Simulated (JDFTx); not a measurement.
# HgS (F-43m) in JDFTx: a series of runs

One crystal, HgS, is run at these levels: LDA, PBEsol; tasks: band structure, density of states.

Program: JDFTx 1.7.0 (patched build). These are calculated values, not measurements. Logs are shortened: lines on timing, memory, paths and dates and some standing lists are left out, and cuts for length are marked. The log counts tension as positive stress, the text compression.

### Step 1. Starting point

Symmetry: F-43m, No. 216, cubic system. The conventional cell has a = 5.852 Å, b = 5.852 Å, c = 5.852 Å, α = 90.00°, β = 90.00°, γ = 90.00°. Around Hg (site symmetry -43m) lie 4 S at 2.53 Å. Around S (site symmetry -43m) lie 4 Hg at 2.53 Å.

Measurements of this composition are mostly on another form, of space group No. 152.

### Step 2. Band structure, LDA

Input file bands.in:

```
lattice \
    0.0000000000     5.5290551817     5.5290551817 \
    5.5290551817     0.0000000000     5.5290551817 \
    5.5290551817     5.5290551817     0.0000000000
coords-type Lattice
ion Hg     0.0000000000     0.0000000000     0.0000000000 1
ion S      0.7500000000     0.7500000000     0.7500000000 1

ion-species pseudo/Hg.upf
ion-species pseudo/S.upf
elec-cutoff 30 240
elec-ex-corr lda-PW
elec-smearing Fermi 0.0018374661
elec-n-bands 19
electronic-minimize nIterations 30 energyDiffThreshold 1e-06
davidson-band-ratio 1.3
forces-output-coords Cartesian
include path.kpoints
symmetries none
fix-electron-density run.$VAR

dump-name bands.$VAR
dump End Ecomponents EigStats BandEigs Kpoints Forces
```

Input file path.kpoints:

```
kpoint +0.0000000000 +0.0000000000 +0.0000000000 0.020000000000
kpoint +0.0714285714 +0.0000000000 +0.0714285714 0.020000000000
kpoint +0.1428571429 +0.0000000000 +0.1428571429 0.020000000000
kpoint +0.2142857143 +0.0000000000 +0.2142857143 0.020000000000
kpoint +0.2857142857 +0.0000000000 +0.2857142857 0.020000000000
kpoint +0.3571428571 +0.0000000000 +0.3571428571 0.020000000000
kpoint +0.4285714286 +0.0000000000 +0.4285714286 0.020000000000
kpoint +0.5000000000 +0.0000000000 +0.5000000000 0.020000000000
kpoint +0.5000000000 +0.0833333333 +0.5833333333 0.020000000000
kpoint +0.5000000000 +0.1666666667 +0.6666666667 0.020000000000
kpoint +0.5000000000 +0.2500000000 +0.7500000000 0.020000000000
kpoint +0.4375000000 +0.3125000000 +0.7500000000 0.020000000000
kpoint +0.3750000000 +0.3750000000 +0.7500000000 0.020000000000
kpoint +0.3281250000 +0.3281250000 +0.6562500000 0.020000000000
kpoint +0.2812500000 +0.2812500000 +0.5625000000 0.020000000000
kpoint +0.2343750000 +0.2343750000 +0.4687500000 0.020000000000
kpoint +0.1875000000 +0.1875000000 +0.3750000000 0.020000000000
kpoint +0.1406250000 +0.1406250000 +0.2812500000 0.020000000000
kpoint +0.0937500000 +0.0937500000 +0.1875000000 0.020000000000
kpoint +0.0468750000 +0.0468750000 +0.0937500000 0.020000000000
kpoint +0.0000000000 +0.0000000000 +0.0000000000 0.020000000000
kpoint +0.0833333333 +0.0833333333 +0.0833333333 0.020000000000
kpoint +0.1666666667 +0.1666666667 +0.1666666667 0.020000000000
kpoint +0.2500000000 +0.2500000000 +0.2500000000 0.020000000000
kpoint +0.3333333333 +0.3333333333 +0.3333333333 0.020000000000
kpoint +0.4166666667 +0.4166666667 +0.4166666667 0.020000000000
kpoint +0.5000000000 +0.5000000000 +0.5000000000 0.020000000000
kpoint +0.5250000000 +0.4500000000 +0.5250000000 0.020000000000
kpoint +0.5500000000 +0.4000000000 +0.5500000000 0.020000000000
kpoint +0.5750000000 +0.3500000000 +0.5750000000 0.020000000000
kpoint +0.6000000000 +0.3000000000 +0.6000000000 0.020000000000
kpoint +0.6250000000 +0.2500000000 +0.6250000000 0.020000000000
kpoint +0.5625000000 +0.2500000000 +0.6875000000 0.020000000000
kpoint +0.5000000000 +0.2500000000 +0.7500000000 0.020000000000
kpoint +0.5000000000 +0.2916666667 +0.7083333333 0.020000000000
kpoint +0.5000000000 +0.3333333333 +0.6666666667 0.020000000000
kpoint +0.5000000000 +0.3750000000 +0.6250000000 0.020000000000
kpoint +0.5000000000 +0.4166666667 +0.5833333333 0.020000000000
kpoint +0.5000000000 +0.4583333333 +0.5416666667 0.020000000000
kpoint +0.5000000000 +0.5000000000 +0.5000000000 0.020000000000
kpoint +0.4791666667 +0.4791666667 +0.5416666667 0.020000000000
kpoint +0.4583333333 +0.4583333333 +0.5833333333 0.020000000000
kpoint +0.4375000000 +0.4375000000 +0.6250000000 0.020000000000
kpoint +0.4166666667 +0.4166666667 +0.6666666667 0.020000000000
kpoint +0.3958333333 +0.3958333333 +0.7083333333 0.020000000000
kpoint +0.3750000000 +0.3750000000 +0.7500000000 0.020000000000
kpoint +0.6250000000 +0.2500000000 +0.6250000000 0.020000000000
kpoint +0.5833333333 +0.1666666667 +0.5833333333 0.020000000000
kpoint +0.5416666667 +0.0833333333 +0.5416666667 0.020000000000
kpoint +0.5000000000 +0.0000000000 +0.5000000000 0.020000000000
```

Potentials or basis: PseudoDojo-SR-LDA-0.4.1-standard with smoothed tails.

Command:

```bash
$ jdftx -c 1 -i bands.in -o bands.out
```

Standard output:

```text
*************** JDFTx 1.7.0 (patched build) ***************

Input parsed successfully to the following command list (including defaults):
[... the input with its defaults ...]

---------- Initializing the Grid ----------
R =
[            0      5.52906      5.52906  ]
[      5.52906            0      5.52906  ]
[      5.52906      5.52906            0  ]
unit cell volume = 338.051
G =
[  -0.568197   0.568197   0.568197  ]
[   0.568197  -0.568197   0.568197  ]
[   0.568197   0.568197  -0.568197  ]
Minimum fftbox size, Smin = [  56  56  56  ]
Chosen fftbox size, S = [  56  56  56  ]

---------- Initializing tighter grid for wavefunction operations ----------
R =
[            0      5.52906      5.52906  ]
[      5.52906            0      5.52906  ]
[      5.52906      5.52906            0  ]
unit cell volume = 338.051
G =
[  -0.568197   0.568197   0.568197  ]
[   0.568197  -0.568197   0.568197  ]
[   0.568197   0.568197  -0.568197  ]
Minimum fftbox size, Smin = [  40  40  40  ]
Chosen fftbox size, S = [  40  40  40  ]

---------- Exchange Correlation functional ----------
Initalized Slater LDA exchange.
Initalized Perdew-Wang LDA correlation.

---------- Setting up pseudopotentials ----------
Width of ionic core gaussian charges (only for fluid interactions / plotting) set to 0

Reading pseudopotential file 'pseudo/Hg.upf':
  'Hg' pseudopotential, 'SLA  PW   NOGX NOGC' functional
  Generated using ONCVPSP code by D. R. Hamann
  20 valence electrons, 4 orbitals, 7 projectors, 1001 radial grid points, with lMax = 3
    5S    l: 0   occupation:  2.0   eigenvalue: -4.356959
    5P    l: 1   occupation:  6.0   eigenvalue: -2.453404
    5D    l: 2   occupation: 10.0   eigenvalue: -0.370031
    6S    l: 0   occupation:  2.0   eigenvalue: -0.261959
  Core radius for overlap checks: 1.57 bohrs.

Reading pseudopotential file 'pseudo/S.upf':
  'S' pseudopotential, 'SLA  PW   NOGX NOGC' functional
  Generated using ONCVPSP code by D. R. Hamann
  6 valence electrons, 2 orbitals, 6 projectors, 1001 radial grid points, with lMax = 2
    3S    l: 0   occupation:  2.0   eigenvalue: -0.635064
    3P    l: 1   occupation:  4.0   eigenvalue: -0.261175
  Core radius for overlap checks: 1.67 bohrs.

Initialized 2 species with 2 total atoms.

Folded 50 k-points by 1x1x1 to 50 k-points.

---------- Setting up k-points, bands, fillings ----------
No reducable k-points.
Computing the number of bands and number of electrons
Calculating initial fillings.
nElectrons:  26.000000   nBands: 19   nStates: 50

----- Setting up reduced wavefunction bases (one per k-point) -----
average nbasis = 2653.300 , ideal nbasis = 2653.131

---------- Setting up ewald sum ----------
Optimum gaussian width for ewald sums = 2.511201 bohr.
Real space sum over 1331 unit cells with max indices [  5  5  5  ]
Reciprocal space sum over 2197 terms with max indices [  6  6  6  ]

---------- Allocating electronic variables ----------
Reading n from file 'run.n' ... done
Initializing wave functions:  linear combination of atomic orbitals
Note: number of bands (19) exceeds available atomic orbitals (14)

----------- Band structure minimization -------------
Minimization will be done independently for each quantum number.

---- Minimization of quantum number:     0  [ +0.0000000 +0.0000000 +0.0000000 ]  0.040000000 ----
BandDavidson: Iter:   0  Eband: -0.193778566312697
BandDavidson: Iter:   1  Eband: -0.225336377384398  dEband: -3.155781e-02
BandDavidson: Iter:   2  Eband: -0.232489845235687  dEband: -7.153468e-03
BandDavidson: Iter:   3  Eband: -0.234036294306393  dEband: -1.546449e-03
[... 704 lines of inner loops ...]
BandDavidson: Iter:  10  Eband: -0.232935035048590  dEband: -1.412947e-06
BandDavidson: Iter:  11  Eband: -0.232935633667770  dEband: -5.986192e-07
BandDavidson: Converged (dEband<1.000000e-06)
	FillingsUpdate:  mu: +0.297647616  nElectrons: 26.000000
WARNING: these k-points are no uniform mesh, so that mu and the fillings of partly filled bands are only those of these points: take mu from the calculation that made the density or potential.

Dumping 'bands.eigStats' ...
	eMin: -3.916518 at state 1 ( [ +0.071429 +0.000000 +0.071429 ] spin 0 )
	HOMO: +0.295760 at state 20 ( [ +0.000000 +0.000000 +0.000000 ] spin 0 )
	mu  : +0.297648
	LUMO: +0.310015 at state 19 ( [ +0.046875 +0.046875 +0.093750 ] spin 0 )
	eMax: +0.751673 at state 10 ( [ +0.500000 +0.250000 -0.250000 ] spin 0 )
	HOMO-LUMO gap: +0.014256
	Optical gap  : +0.015416 at state 19 ( [ +0.046875 +0.046875 +0.093750 ] spin 0 )
Done!
[note: mu, HOMO and LUMO in a band run belong to the points of the path alone and aren't those of the crystal]
```

Run time: 25 s. Hardware: 1 thread of Arm Neoverse V2, shared host; peak memory 0.09 GiB.

What came out:

```yaml
Band_gap_along_the_path: none (metal or under the smearing width)
```

Levels at the corners of the path, in eV from the Fermi level:
| point | band 9 | band 10 | band 11 | band 12 | band 13 | band 14 | band 15 | band 16 | band 17 |
| --- | --- | --- | --- | --- | --- | --- | --- | --- | --- |
| Γ | -6.27 | -6.27 | -0.73 | -0.06 | -0.06 | -0.06 | 5.79 | 5.79 | 5.79 |
| X | -6.11 | -5.85 | -5.01 | -2.43 | -2.43 | 3.03 | 3.14 | 8.16 | 9.99 |
| W | -6.34 | -5.49 | -5.31 | -2.95 | -2.43 | 3.66 | 5.06 | 6.49 | 7.55 |
| K | -6.19 | -5.64 | -5.25 | -3.00 | -1.97 | 3.13 | 4.47 | 7.79 | 8.30 |
| Γ | -6.27 | -6.27 | -0.73 | -0.06 | -0.06 | -0.06 | 5.79 | 5.79 | 5.79 |
| L | -6.20 | -5.87 | -5.68 | -1.05 | -1.05 | 1.35 | 6.54 | 6.54 | 6.62 |
| U | -6.19 | -5.64 | -5.25 | -3.00 | -1.97 | 3.13 | 4.47 | 7.79 | 8.30 |
| W | -6.34 | -5.49 | -5.31 | -2.95 | -2.43 | 3.66 | 5.06 | 6.49 | 7.55 |
| L | -6.20 | -5.87 | -5.68 | -1.05 | -1.05 | 1.35 | 6.54 | 6.54 | 6.62 |
| K | -6.19 | -5.64 | -5.25 | -3.00 | -1.97 | 3.13 | 4.47 | 7.79 | 8.30 |
| U | -6.19 | -5.64 | -5.25 | -3.00 | -1.97 | 3.13 | 4.47 | 7.79 | 8.30 |
| X | -6.11 | -5.85 | -5.01 | -2.43 | -2.43 | 3.03 | 3.14 | 8.16 | 9.99 |

Caveat: spin-orbit coupling is left out, which moves the levels of the heavy elements.

### Step 3. Band structure, PBEsol

Changes to bands.in since step 2:

```diff
@@ -1,5 +1,6 @@
 lattice \
-    0.0000000000     5.5290551817     5.5290551817 \
-    5.5290551817     0.0000000000     5.5290551817 \
-    5.5290551817     5.5290551817     0.0000000000
+    0.0000000000     2.9258500000     2.9258500000 \
+    2.9258500000     0.0000000000     2.9258500000 \
+    2.9258500000     2.9258500000     0.0000000000
+latt-scale 1.889726124626 1.889726124626 1.889726124626
 coords-type Lattice
@@ -10,4 +11,4 @@
 ion-species pseudo/S.upf
-elec-cutoff 30 240
-elec-ex-corr lda-PW
+elec-cutoff 33 264
+elec-ex-corr gga-PBEsol
 elec-smearing Fermi 0.0018374661
```

path.kpoints is that of step 2.

Potentials or basis: PseudoDojo-SR-PBEsol-0.4.1-standard with smoothed tails.

Command:

```bash
$ jdftx -c 1 -i bands.in -o bands.out
```

Wall time 44 s (1 thread of Arm Neoverse V2, shared host); peak memory 0.11 GiB.

Results (log left out):

| Property | Result |
| --- | --- |
| Band gap along the path | none (metal or under the smearing width) |

Levels at the corners of the path, in eV from the Fermi level:
| point | band 9 | band 10 | band 11 | band 12 | band 13 | band 14 | band 15 | band 16 | band 17 |
| --- | --- | --- | --- | --- | --- | --- | --- | --- | --- |
| Γ | -6.25 | -6.25 | -0.62 | -0.06 | -0.06 | -0.06 | 5.85 | 5.85 | 5.85 |
| X | -6.09 | -5.82 | -4.97 | -2.42 | -2.42 | 3.10 | 3.23 | 8.29 | 10.09 |
| W | -6.32 | -5.47 | -5.27 | -2.93 | -2.42 | 3.72 | 5.12 | 6.57 | 7.64 |
| K | -6.17 | -5.62 | -5.21 | -2.98 | -1.97 | 3.20 | 4.54 | 7.90 | 8.36 |
| Γ | -6.25 | -6.25 | -0.62 | -0.06 | -0.06 | -0.06 | 5.85 | 5.85 | 5.85 |
| L | -6.18 | -5.85 | -5.65 | -1.05 | -1.05 | 1.44 | 6.59 | 6.59 | 6.73 |
| U | -6.17 | -5.62 | -5.21 | -2.98 | -1.97 | 3.20 | 4.54 | 7.90 | 8.36 |
| W | -6.32 | -5.47 | -5.27 | -2.93 | -2.42 | 3.72 | 5.12 | 6.57 | 7.64 |
| L | -6.18 | -5.85 | -5.65 | -1.05 | -1.05 | 1.44 | 6.59 | 6.59 | 6.73 |
| K | -6.17 | -5.62 | -5.21 | -2.98 | -1.97 | 3.20 | 4.54 | 7.90 | 8.36 |
| U | -6.17 | -5.62 | -5.21 | -2.98 | -1.97 | 3.20 | 4.54 | 7.90 | 8.36 |
| X | -6.09 | -5.82 | -4.97 | -2.42 | -2.42 | 3.10 | 3.23 | 8.29 | 10.09 |

Caveat: spin-orbit coupling is left out, which moves the levels of the heavy elements.

### Step 4. Density of states, LDA, spin-orbit coupling, no magnetisation

Input file HgS.in:

```
include HgS.lattice
coords-type Lattice
include HgS.ionpos

ion-species pseudo/Hg.upf
ion-species pseudo/S.upf
elec-cutoff 33 264
elec-ex-corr lda-PW
kpoint-folding 6 6 6
elec-smearing Gauss 0.00018374661
elec-n-bands 40
spintype spin-orbit
electronic-SCF nIterations 100 energyDiffThreshold 1e-08
electronic-minimize nIterations 30 energyDiffThreshold 1e-7
converge-empty-states yes
forces-output-coords Cartesian
density-of-states Esigma 0.003 \
  Total

dump-name run.$VAR
dump End Ecomponents EigStats BandEigs Kpoints Forces Stress DOS
```

Input file HgS.lattice:

```
lattice \
    0.0000000000     5.5290551817     5.5290551817 \
    5.5290551817     0.0000000000     5.5290551817 \
    5.5290551817     5.5290551817     0.0000000000
```

Input file HgS.ionpos:

```
ion Hg     0.0000000000     0.0000000000     0.0000000000 1
ion S      0.7500000000     0.7500000000     0.7500000000 1
```

Potentials or basis: PseudoDojo-FR-PBE-0.4-standard with smoothed tails.

Command:

```bash
$ jdftx -c 1 -i HgS.in -o HgS.out
```

It took 4.2 min on 1 thread of AMD EPYC 7R43 (Zen 3), shared host; peak memory 0.18 GiB.

Results (log left out):

```yaml
Free_energy: -4533.9302 eV
Pressure: -1.6 GPa
Band_gap_on_the_k_mesh: 0.10 eV, direct
```

Levels at points of the mesh, in eV from the valence-band top:
```
           k point  band 22  band 23  band 24  band 25  band 26  band 27  band 28  band 29  band 30  band 31
(0.00, 0.00, 0.00)    -0.66     0.00     0.00     0.00     0.00     0.10     0.10     4.78     4.78     6.23
(0.00, 0.00, 0.50)    -5.23    -1.00    -1.00    -0.98    -0.98     1.41     1.41     6.11     6.11     6.81
(0.00, 0.50, 0.50)    -4.83    -2.46    -2.46    -2.31    -2.31     3.11     3.11     3.16     3.16     8.24
```

States per cell in windows of 1 eV (zero at the valence-band top; states under -8 eV left out):
```tsv
from (eV)	total
-8.0	3.87
-7.0	2.50
-6.0	3.74
-5.0	1.27
-4.0	0.44
-3.0	1.53
-2.0	1.99
-1.0	0.65
0.0	0.03
1.0	0.36
2.0	0.97
3.0	0.81
4.0	1.05
5.0	0.86
6.0	1.92
7.0	1.42
```

Caveat: the empty levels aren't tightly converged; the potentials were made for another functional, which shifts forces and pressure.
